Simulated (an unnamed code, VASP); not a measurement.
# Si18O35 (V_O) in two plane-wave programs

One calculation is typed for both programs; each brings its own data sets. How far apart do they land? Of the first pair: The structure shown is the start of the unnamed-code relaxation below; VASP solves that cell, so the two are compared at the walk's first step.

Program: the unnamed code. Level of theory: plane waves, with VASP 6.6.1 beside it; r2SCAN. Results are calculated unless marked as measured.

### Step 1. The starting structure

The cell holds 53 atoms: 18 Si and 35 O. Cell: a = 8.524 Å, b = 8.524 Å, c = 10.833 Å, α = 90.0°, β = 90.0°, γ = 120.0°. It derives from SiO2 (SiO2 (P3_121)). Nearest the centre at fractional (0.481, 0.375, 0.559): Si17 at 1.59 Å, Si11 at 1.62 Å, O46 at 2.59 Å, O42 at 2.63 Å, O45 at 2.65 Å, O19 at 2.67 Å, O35 at 2.67 Å, O49 at 2.68 Å. The cell carries charge +2.

### Step 2. The unnamed code: relaxation, r2SCAN

The unnamed code runs on its PAW soft_1 files.

The two programs are compared at the cell with which this relaxation starts, whose forces are those of its first step.

input.yaml reads:

```yaml
crystal:
  lattice:
    - [7.3816531, 4.2617994, 0.0]
    - [-7.3816531, 4.2617994, 0.0]
    - [0.0, 0.0, 10.83306953]
  atoms:
    - { symbol: Si, position: [0.02068581, 0.51034291, 0.0] }
    - { symbol: Si, position: [0.35401914, 0.17700957, 0.0] }
    - { symbol: Si, position: [0.68735248, 0.84367624, 0.0] }
    - { symbol: Si, position: [0.15632376, 0.31264752, 0.33333333] }
    - { symbol: Si, position: [0.48965709, 0.97931419, 0.33333333] }
    - { symbol: Si, position: [0.82299043, 0.64598086, 0.33333333] }
    - { symbol: Si, position: [0.15632376, 0.84367624, 0.16666667] }
    - { symbol: Si, position: [0.48965709, 0.51034291, 0.16666667] }
    - { symbol: Si, position: [0.82299043, 0.17700957, 0.16666667] }
    - { symbol: O, position: [0.22741702, 0.18579598, 0.39229212] }
    - { symbol: O, position: [0.56075035, 0.85246265, 0.39229212] }
    - { symbol: O, position: [0.89408368, 0.51912931, 0.39229212] }
    - { symbol: O, position: [0.14753735, 0.7082877, 0.05895878] }
    - { symbol: O, position: [0.48087069, 0.37495437, 0.05895878] }
    - { symbol: O, position: [0.81420402, 0.04162103, 0.05895878] }
    - { symbol: O, position: [0.2917123, 0.43924965, 0.22562545] }
    - { symbol: O, position: [0.62504563, 0.10591632, 0.22562545] }
    - { symbol: O, position: [0.95837897, 0.77258298, 0.22562545] }
    - { symbol: O, position: [0.22741702, 0.04162103, 0.10770788] }
    - { symbol: O, position: [0.56075035, 0.7082877, 0.10770788] }
    - { symbol: O, position: [0.89408368, 0.37495437, 0.10770788] }
    - { symbol: O, position: [0.2917123, 0.85246265, 0.27437455] }
    - { symbol: O, position: [0.62504563, 0.51912931, 0.27437455] }
    - { symbol: O, position: [0.95837897, 0.18579598, 0.27437455] }
    - { symbol: O, position: [0.14753735, 0.43924965, 0.44104122] }
    - { symbol: O, position: [0.48087069, 0.10591632, 0.44104122] }
    - { symbol: O, position: [0.81420402, 0.77258298, 0.44104122] }
    - { symbol: Si, position: [0.02068581, 0.51034291, 0.5] }
    - { symbol: Si, position: [0.35401914, 0.17700957, 0.5] }
    - { symbol: Si, position: [0.68735248, 0.84367624, 0.5] }
    - { symbol: Si, position: [0.15632376, 0.31264752, 0.83333333] }
    - { symbol: Si, position: [0.48965709, 0.97931419, 0.83333333] }
    - { symbol: Si, position: [0.82299043, 0.64598086, 0.83333333] }
    - { symbol: Si, position: [0.15632376, 0.84367624, 0.66666667] }
    - { symbol: Si, position: [0.48965709, 0.51034291, 0.66666667] }
    - { symbol: Si, position: [0.82299043, 0.17700957, 0.66666667] }
    - { symbol: O, position: [0.22741702, 0.18579598, 0.89229212] }
    - { symbol: O, position: [0.56075035, 0.85246265, 0.89229212] }
    - { symbol: O, position: [0.89408368, 0.51912931, 0.89229212] }
    - { symbol: O, position: [0.14753735, 0.7082877, 0.55895878] }
    - { symbol: O, position: [0.81420402, 0.04162103, 0.55895878] }
    - { symbol: O, position: [0.2917123, 0.43924965, 0.72562545] }
    - { symbol: O, position: [0.62504563, 0.10591632, 0.72562545] }
    - { symbol: O, position: [0.95837897, 0.77258298, 0.72562545] }
    - { symbol: O, position: [0.22741702, 0.04162103, 0.60770788] }
    - { symbol: O, position: [0.56075035, 0.7082877, 0.60770788] }
    - { symbol: O, position: [0.89408368, 0.37495437, 0.60770788] }
    - { symbol: O, position: [0.2917123, 0.85246265, 0.77437455] }
    - { symbol: O, position: [0.62504563, 0.51912931, 0.77437455] }
    - { symbol: O, position: [0.95837897, 0.18579598, 0.77437455] }
    - { symbol: O, position: [0.14753735, 0.43924965, 0.94104122] }
    - { symbol: O, position: [0.48087069, 0.10591632, 0.94104122] }
    - { symbol: O, position: [0.81420402, 0.77258298, 0.94104122] }
  host:
    repeats: [1, 1, 2]
    atoms:
      - { symbol: Si, position: [0.02068581, 0.51034291, 0.0] }
      - { symbol: Si, position: [0.35401914, 0.17700957, 0.0] }
      # ... 25 more atoms of the perfect host
total_charge: 2
basis:
  ecutwfc: 500
  xc_grid: 2
hamiltonian:
  xc: r2scan
  pseudopotentials: { kind: paw, paw: { folder: soft_1 } }
kpoints:
  mp_grid: { grid: [1, 1, 1], shift: [0.25, 0.25, 0.25] }
scf:
  occupations: { method: fixed }
  max_iter: 60
output:
  forces: true
  charged_corrections:
    epsilon: [2.49, 2.49, 2.52]
    static_epsilon: [4.64, 4.64, 4.86]
    defect_position: [0.480871, 0.374954, 0.558959]
relax:
  f_tol: 0.02
  max_steps: 80
  random_displacement: { amplitude: 0.05, seed: 808 }
checkpoint:
  write: "../qp2.relax.run"
  compress: false
  write_wavefunctions: true
  write_every: 100000
```

Command:

```bash
> dft run input.yaml --threads 4 --pin off --max-ram 7536MiB --backend cpu --events-out ev --progress --plain --runs-dir out
```

Numbers of over 12 decimals in the logs are rounded to 6 here.

What it wrote:

```text
Engine: dft, aarch64-unknown-linux-gnu
Pseudopotentials: kind: paw
Pseudopotential: Si, paw, valence charge 4, recommended cutoff 500 eV (meta_gga), soft_1/Si.paw
Pseudopotential: O, paw, valence charge 6, recommended cutoff 500 eV (meta_gga), soft_1/O.paw
Functional definition: r2SCAN
  parameter k0 = 0.174
  parameter k1 = 0.065
  parameter a1 = 4.9479
  exchange = r2scan_x(k0 = k0, k1 = k1, a1 = a1)
  correlation = r2scan_c
Crystal: 53 atoms, lattice volume = 681.598 Å³
Basis set: ecut = 500 eV, 17319 PW (Γ), exchange–correlation on 128×128×160 points (8 copies of the dense FFT grid, shifted against one another)
Bands: 193, of which v1, the nominal top of the filled ones, is band 140 counted from 1 (139 counted from 0)
Symmetry: 1 space group operations
k-points: 1
Non-local potential: Si, projectors of the file, l = 0: 2, l = 1: 2, l = 2: 1
Non-local potential: O, projectors of the file, l = 0: 2, l = 1: 2, l = 2: 1
PAW form: soft (Blöchl's): semilocal exchange-correlation on the pseudo side does not see the compensation charge
PAW frozen core: Si, regenerated for the run's functional (the file was generated under x = pbe(κ = 0.804, μ = 0.219515), c = pbe(β = 0.066725))
PAW frozen core: O, regenerated for the run's functional (the file was generated under x = pbe(κ = 0.804, μ = 0.219515), c = pbe(β = 0.066725))
PAW one-centre angular grid: Si, 302 points (default); XC on 160 Gauss nodes
PAW one-centre angular grid: O, 302 points (default); XC on 160 Gauss nodes
Initial density: superposition of atomic densities (chi_scale 0.1, normalization cell, long waves kept (reshape's long-wave potential 0.20 eV rms))
Initial wavefunctions: pseudopotential atomic-orbital guess
Functional: x = r2scan, c = r2scan; τ floored in thin density (d = 2e-4 eV/Å³)
SCF iter   1: F=—  HF=-31503.813786 eV  |F-HF|=—  |Δ(HF+E_count)|=         —  Δρ=1.43e-1  dr2=1.36e2  dr2_τ=1.31e1  ethr=3.10e-3  ⟨swp⟩=5.0  Hψ=640  notcnv=0  defer=51
preconditioner: auto → Resta (q_TF=auto, 2.352 Å⁻¹)  ε∞=2.6  [insulator: Δε(μ)=3.562 eV  Ē_g=19.102 eV  n_scr=158 (ndim 8)  ℏωp=23.8 eV  f_vac=0.004  ε∞_Penn≈2.6]
SCF iter   2: F=—  HF=-31470.104221 eV  |F-HF|=—  |Δ(HF+E_count)|=    3.37e1  Δρ=5.21e-2  dr2=1.56e1  dr2_τ=3.19e0  ethr=3.10e-3  ⟨swp⟩=5.0  Hψ=457  notcnv=0  defer=51
SCF iter   3: F=—  HF=-31473.928562 eV  |F-HF|=—  |Δ(HF+E_count)|=    3.82e0  Δρ=3.49e-2  dr2=9.93e0  dr2_τ=5.35e-1  ethr=3.10e-3  ⟨swp⟩=3.0  Hψ=347  notcnv=0  defer=51
SCF iter   4: F=—  HF=-31472.446461 eV  |F-HF|=—  |Δ(HF+E_count)|=    1.48e0  Δρ=1.81e-2  dr2=2.44e0  dr2_τ=7.88e-2  ethr=3.10e-3  ⟨swp⟩=3.0  Hψ=232  notcnv=0  defer=51
SCF iter   5: F=—  HF=-31474.011768 eV  |F-HF|=—  |Δ(HF+E_count)|=    1.57e0  Δρ=2.68e-2  dr2=1.30e1  dr2_τ=1.91e-1  ethr=8.73e-4  ⟨swp⟩=4.0  Hψ=315  notcnv=0  defer=51  recentre
SCF iter   6: F=—  HF=-31472.600725 eV  |F-HF|=—  |Δ(HF+E_count)|=    1.41e0  Δρ=1.99e-2  dr2=5.63e0  dr2_τ=1.12e-1  ethr=8.73e-4  ⟨swp⟩=3.0  Hψ=225  notcnv=0  defer=51
SCF iter   7: F=—  HF=-31472.520507 eV  |F-HF|=—  |Δ(HF+E_count)|=   8.02e-2  Δρ=1.69e-2  dr2=4.09e0  dr2_τ=5.84e-2  ethr=8.73e-4  ⟨swp⟩=2.0  Hψ=202  notcnv=0  defer=51
SCF iter   8: F=—  HF=-31472.473620 eV  |F-HF|=—  |Δ(HF+E_count)|=   4.69e-2  Δρ=1.63e-2  dr2=3.65e0  dr2_τ=6.69e-2  ethr=8.73e-4  ⟨swp⟩=1.0  Hψ=144  notcnv=0  defer=51
SCF iter   9: F=—  HF=-31472.472231 eV  |F-HF|=—  |Δ(HF+E_count)|=   1.39e-3  Δρ=6.85e-3  dr2=7.16e-1  dr2_τ=1.67e-2  ethr=8.73e-4  ⟨swp⟩=1.0  Hψ=144  notcnv=0  defer=51
SCF iter  10: F=—  HF=-31472.422770 eV  |F-HF|=—  |Δ(HF+E_count)|=   4.95e-2  Δρ=4.85e-3  dr2=3.56e-1  dr2_τ=4.50e-3  ethr=2.56e-4  ⟨swp⟩=2.0  Hψ=146  notcnv=0  defer=51
SCF iter  11: F=—  HF=-31472.431774 eV  |F-HF|=—  |Δ(HF+E_count)|=   9.00e-3  Δρ=1.87e-2  dr2=5.60e0  dr2_τ=8.91e-2  ethr=1.27e-4  ⟨swp⟩=2.0  Hψ=145  notcnv=0  defer=51  recentre
SCF iter  12: F=—  HF=-31472.400697 eV  |F-HF|=—  |Δ(HF+E_count)|=   3.11e-2  Δρ=5.38e-3  dr2=3.88e-1  dr2_τ=8.09e-3  ethr=1.27e-4  ⟨swp⟩=1.0  Hψ=201  notcnv=0  defer=49
SCF iter  13: F=—  HF=-31472.392179 eV  |F-HF|=—  |Δ(HF+E_count)|=   8.52e-3  Δρ=2.24e-3  dr2=8.01e-2  dr2_τ=1.43e-3  ethr=1.27e-4  ⟨swp⟩=1.0  Hψ=144  notcnv=0  defer=49
SCF iter  14: F=—  HF=-31472.389088 eV  |F-HF|=—  |Δ(HF+E_count)|=   3.09e-3  Δρ=1.50e-3  dr2=3.18e-2  dr2_τ=4.48e-4  ethr=2.86e-5  ⟨swp⟩=1.0  Hψ=144  notcnv=0  defer=51
SCF iter  15: F=—  HF=-31472.387251 eV  |F-HF|=—  |Δ(HF+E_count)|=   1.84e-3  Δρ=8.58e-4  dr2=6.96e-3  dr2_τ=1.61e-4  ethr=1.14e-5  ⟨swp⟩=2.0  Hψ=145  notcnv=0  defer=50
SCF iter  16: F=—  HF=-31472.387257 eV  |F-HF|=—  |Δ(HF+E_count)|=   6.53e-6  Δρ=9.89e-4  dr2=1.55e-2  dr2_τ=2.69e-4  ethr=2.49e-6  ⟨swp⟩=2.0  Hψ=145  notcnv=0  defer=49
SCF iter  17: F=—  HF=-31472.387333 eV  |F-HF|=—  |Δ(HF+E_count)|=   7.53e-5  Δρ=1.38e-3  dr2=2.55e-2  dr2_τ=5.07e-4  ethr=2.49e-6  ⟨swp⟩=2.0  Hψ=240  notcnv=0  defer=51
[...]
atom  21  O     -0.00013717    -0.00098711     0.00104925
  atom  22  O     -0.00503122     0.00430121    -0.00160300
  atom  23  O      0.00056433    -0.00042321    -0.00273386
  atom  24  O     -0.00044782    -0.00245275     0.00072525
  atom  25  O     -0.00381984    -0.00092280     0.00899805
  atom  26  O     -0.00218565     0.00180514    -0.00035050
  atom  27  O     -0.00408351     0.00426391     0.00203095
  atom  28  Si    -0.00027370    -0.00055443    -0.00626099
  atom  29  Si    -0.00014401    -0.00051603     0.00510631
  atom  30  Si    -0.00028418    -0.00461420    -0.00167586
  atom  31  Si    -0.00581441    -0.00185488     0.00284800
  atom  32  Si     0.00159363    -0.00006967     0.00103627
  atom  33  Si     0.00081241     0.00126936     0.00010031
  atom  34  Si    -0.00052363    -0.00138215     0.00538492
  atom  35  Si    -0.00075833    -0.00120251    -0.00004201
  atom  36  Si     0.00067813     0.00045185     0.00040410
  atom  37  O      0.00092947     0.00085346     0.00069404
  atom  38  O      0.00020468     0.00214158    -0.00175701
  atom  39  O      0.00046792    -0.00285925     0.00030521
  atom  40  O      0.00031558     0.00086209     0.00067495
  atom  41  O      0.00077783     0.00321587     0.00116014
  atom  42  O      0.00093977     0.00041280    -0.00401323
  atom  43  O      0.00091074    -0.00222410     0.00264564
  atom  44  O     -0.00192950     0.00112654    -0.00246920
  atom  45  O      0.00337040    -0.00318673    -0.00639962
  atom  46  O      0.00025674    -0.00097045     0.00153583
  atom  47  O      0.00266600     0.00262873    -0.00130319
  atom  48  O     -0.00087201    -0.00250274    -0.00240916
  atom  49  O     -0.00039698     0.00390375     0.00324984
  atom  50  O      0.00152391    -0.00345919    -0.00357091
  atom  51  O      0.00248161    -0.00053954    -0.00161805
  atom  52  O      0.00075774     0.00173103    -0.00063506
  atom  53  O     -0.00090018    -0.00111437    -0.00056788
  max |Σ_I F_I| component: 1.01e-3 eV/Å
--- Charged-cell corrections in eV (Makov–Payne, q = +2.000 e, ε = [4.640, 4.640, 4.860]) ---
  F (periodic)     = -31478.801438  (uncorrected; the corrections below are reported, never added to it)
  E_corr1          = +1.928415  (monopole, q²α_M/2ε̄L, of the cell on which ε is isotropic)
  F Makov-Payne    = -31476.873022  (F + E_corr1; no measured alignment; for a localised charge, not one spread in a band: unchecked)
  no potential alignment in this run, which stands beside a crystal: run the host's input off dft write-host-input, and read the two finished runs by dft place-levels (neither reads a slab, a wire or a sheet, whose cell leaves a vacuum)
--- Band table (eV) ---
  k-point 0: bands = [... 136 lower, 1.8206, 1.8869, 1.9273, 1.9816, 7.7733, 8.3530, 9.2920, 10.1615, ... 49 higher]
--- Relaxed structure (13 steps of the walk, 12 accepted, 0 SCFs on fresh bases) ---
  F+E_penalty+E_count = -31478.80143757 eV   max|allowed force component| = 9.025e-3 eV/Å
  atoms:
    - { symbol: Si, position: [0.011940, 0.496173, 0.00855052] }
    - { symbol: Si, position: [0.360537, 0.163996, -7.357694386095345e-5] }
    - { symbol: Si, position: [0.697298, 0.834505, -0.00358018] }
    - { symbol: Si, position: [0.142112, 0.313457, 0.317963] }
    - { symbol: Si, position: [0.480387, 0.964753, 0.330522] }
    - { symbol: Si, position: [0.811644, 0.646164, 0.335221] }
    - { symbol: Si, position: [0.143845, 0.834591, 0.167882] }
    - { symbol: Si, position: [0.485391, 0.497795, 0.161173] }
    - { symbol: Si, position: [0.804698, 0.166788, 0.159373] }
    - { symbol: O, position: [0.216758, 0.189989, 0.386059] }
    - { symbol: O, position: [0.550791, 0.844687, 0.397751] }
    - { symbol: O, position: [0.878183, 0.514996, 0.392875] }
    - { symbol: O, position: [0.141840, 0.693086, 0.067947] }
    - { symbol: O, position: [0.491886, 0.357296, 0.064016] }
    - { symbol: O, position: [0.787080, 0.038390, 0.042301] }
    - { symbol: O, position: [0.282810, 0.428899, 0.211098] }
    - { symbol: O, position: [0.607140, 0.084074, 0.220031] }
    - { symbol: O, position: [0.947051, 0.772482, 0.226724] }
    - { symbol: O, position: [0.220944, 0.029445, 0.102678] }
    - { symbol: O, position: [0.554083, 0.690052, 0.090335] }
    - { symbol: O, position: [0.868065, 0.367565, 0.111185] }
    - { symbol: O, position: [0.273269, 0.849796, 0.284230] }
    - { symbol: O, position: [0.611587, 0.523754, 0.278841] }
    - { symbol: O, position: [0.947068, 0.172817, 0.261025] }
    - { symbol: O, position: [0.138400, 0.442214, 0.424428] }
    - { symbol: O, position: [0.477344, 0.105580, 0.435860] }
    - { symbol: O, position: [0.807615, 0.771113, 0.447381] }
    - { symbol: Si, position: [0.018786, 0.515298, 0.492076] }
    - { symbol: Si, position: [0.302791, 0.111115, 0.473170] }
    - { symbol: Si, position: [0.689646, 0.853950, 0.503405] }
    - { symbol: Si, position: [0.167948, 0.316110, 0.843349] }
    - { symbol: Si, position: [0.504297, 0.981133, 0.825784] }
    - { symbol: Si, position: [0.845291, 0.655286, 0.841925] }
    - { symbol: Si, position: [0.162879, 0.840115, 0.662665] }
    - { symbol: Si, position: [0.514988, 0.641056, 0.751463] }
    - { symbol: Si, position: [0.848156, 0.192048, 0.663733] }
    - { symbol: O, position: [0.254459, 0.193839, 0.886090] }
    - { symbol: O, position: [0.567573, 0.818582, 0.863210] }
    - { symbol: O, position: [0.902250, 0.514861, 0.892226] }
    - { symbol: O, position: [0.150367, 0.719679, 0.544604] }
    - { symbol: O, position: [0.823106, 0.058426, 0.549791] }
    - { symbol: O, position: [0.307907, 0.489000, 0.758603] }
[...]
- { symbol: O, position: [0.567990, 0.740049, 0.621713] }
    - { symbol: O, position: [0.912539, 0.390869, 0.609733] }
    - { symbol: O, position: [0.316174, 0.854953, 0.756544] }
    - { symbol: O, position: [0.637597, 0.556418, 0.792460] }
    - { symbol: O, position: [0.990850, 0.192408, 0.761557] }
    - { symbol: O, position: [0.126530, 0.403809, 0.962088] }
    - { symbol: O, position: [0.478264, 0.074733, 0.945560] }
    - { symbol: O, position: [0.849552, 0.790889, 0.949469] }
```

It took 2.1 min on 4 threads of Arm Neoverse V2, shared host; peak memory 1.3 GiB.

(Part 1 of 2 ends here.)

[Lines on the potential files, build, host, timing and source positions are cut from VASP's logs without a mark.]

[Logs are printed without paths, hosts, clocks, repeated set-up lines and the standing remarks that a program may print on its own settings, such as how far it seeks lower states.]

[Hosts, paths, dates, database ids (printed as entryN), source tags and the programs' standing remarks are cut or masked in the printed files.]

[VASP runs that did not converge can be left out without a line of their own.]
